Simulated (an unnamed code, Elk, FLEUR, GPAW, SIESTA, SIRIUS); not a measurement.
# SnSe: 7 runs at one level of theory

```
CELL_PARAMETERS angstrom
0.00000 3.01000 3.01000
3.01000 0.00000 3.01000
3.01000 3.01000 0.00000
ATOMIC_POSITIONS crystal
Sn 0.00000 0.00000 0.00000
Se 0.50000 0.50000 0.50000
```

Measurements of this composition are mostly on another form, of space group No. 62.

Alike in all runs: task equation of state; functional PBEsol; k mesh 8 × 8 × 8; occupations fermi-dirac, width 0.05 eV; no spin polarisation; no spin-orbit coupling.

| program and potentials | plane-wave cutoff (eV) | notes | equilibrium volume (Å³/atom) | bulk modulus (GPa) |
| --- | --- | --- | --- | --- |
| GPAW, PAW data sets generated for this functional | 600 | - | 26.19 | 56.5 |
| SIESTA, files PseudoDojo sr-pbesol-0.4.1-standard, DZP (energy shift 0.003 Ry; two zetas on semicore shells) | - | atomic basis | 27.14 | 57.4 |
| SIRIUS, PseudoDojo 0.4.1 PBEsol standard (scalar relativistic) | 1177 | - | ? | ? |
| unnamed code, all-electron LAPW, scalar-relativistic | - | - | 26.27 | 56.2 |
| Elk, all-electron APW+lo, large basis | - | - | 26.27 | 56.1 |
| SIRIUS, all-electron FP-LAPW, apw+lo standard | - | - | 26.26 | 56.5 |
| FLEUR, all-electron, FLAPW | - | - | 26.28 | 56.0 |

Question: Estimate from the other rows what the run with SIRIUS, PseudoDojo 0.4.1 PBEsol standard (scalar relativistic) gave.

Answer: Equilibrium volume 26.29 Å³/atom; bulk modulus 56.3 GPa. The other rows, which needn't bracket it: equilibrium volume 26.19 to 27.14; bulk modulus 56.0 to 57.4.

Run times (inputs of 2 atoms): PBEsol equation of state in the unnamed code, 59 s on one thread. The hosts were shared with other jobs. The unnamed code was a development build.
